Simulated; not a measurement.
**AlGaN2: the cell at several levels of theory**

One table from this session's results is given with a row withheld; the runs are named, their logs left out.

The runs shown are made with an electronic-structure code. PAW datasets, plane waves, zero pressure. The values are computed, spin-unpolarised, and not measurements.

### The structure to begin with

It is tetragonal, P-4m2 (No. 115); a = 3.141 Å, c = 4.424 Å in the conventional setting, 10.91 Å³ an atom. Near Al stand 4 N at 1.89 Å; near Ga stand 4 N at 1.95 Å; near N stand 2 Al at 1.89 Å and 2 Ga at 1.95 Å.

Coordinates:

```xyz
4
Lattice="3.1409 0.0000 0.0000 0.0000 3.1409 0.0000 0.0000 0.0000 4.4238" Properties=species:S:1:pos:R:3 pbc="T T T"
Al    1.5704    1.5704    2.2119
Ga    0.0000    0.0000    0.0000
N     1.5704    0.0000    3.2660
N     0.0000    1.5704    1.1579
```

Set-up of the first run:

Contents of input.yaml:

```yaml
crystal:
  lattice:
    - [3.1408770487, 0.0, 0.0]
    - [0.0, 3.1408770487, 0.0]
    - [0.0, 0.0, 4.42383794]
  atoms:
    - { symbol: Al, position: [0.5, 0.5, 0.5] }
    - { symbol: Ga, position: [0.0, 0.0, 0.0] }
    - { symbol: "N", position: [0.5, 0.0, 0.73826481] }
    - { symbol: "N", position: [0.0, 0.5, 0.26173519] }
kpoints:
  mp_grid: { grid: [8, 8, 6] }
hamiltonian:
  xc: pbe
scf:
  occupations: { method: fermi_dirac, width: 0.02 }
relax:
  f_tol: 0.005
  cell: {}
output:
  write_density: true
  write_potential: true
  elf: true
  volumetric_format: npy
```

Started as:

```sh
dft run input.yaml --threads 2 --pin off --max-ram 2211MiB --backend cpu --events-out ev --progress --plain --runs-dir out
```

Among the steps run: Relaxing with PBE; r2SCAN: cell and atoms; PBEsol: cell and atoms; Relaxing with LDA; Relaxation with HSE06.

One table of the session follows, with a row left open; its other results are not shown here.

```
 level  a (Å)  c (Å)  volume (Å³/atom)
   PBE  3.168  4.463            11.200
r2SCAN  3.138  4.423            10.891
PBEsol  3.142  4.424            10.921
   LDA  3.115  4.385            10.638
 HSE06      ?      ?                 ?
```

**Question.** Estimate the row for HSE06.

The run gave: a (Å): 3.137; c (Å): 4.420; volume (Å³/atom): 10.874. In the column «a (Å)» it lies between LDA (3.115) and r2SCAN (3.138).

What this shows: The first relaxation changed the volume by +2.7 % from the start. LDA gives the smallest cell and PBE the largest; they differ by 5.3 % in volume, a mean of 1.7 % in length. The meshes differ: PBE 8×8×6, r2SCAN 8×8×6, PBEsol 8×8×6, LDA 8×8×6, HSE06 6×6×4.

Wall time of the runs with 4 atoms in the input: LDA relaxation, 12 s; PBEsol relaxation, 13 s; PBE relaxation, 14 s; r2SCAN relaxation, 19 s; HSE06 relaxation, 73 s. They ran on 2 threads of Arm Neoverse V2. This isn't a like-for-like benchmark. The hosts were shared with other jobs. The program was a development build.
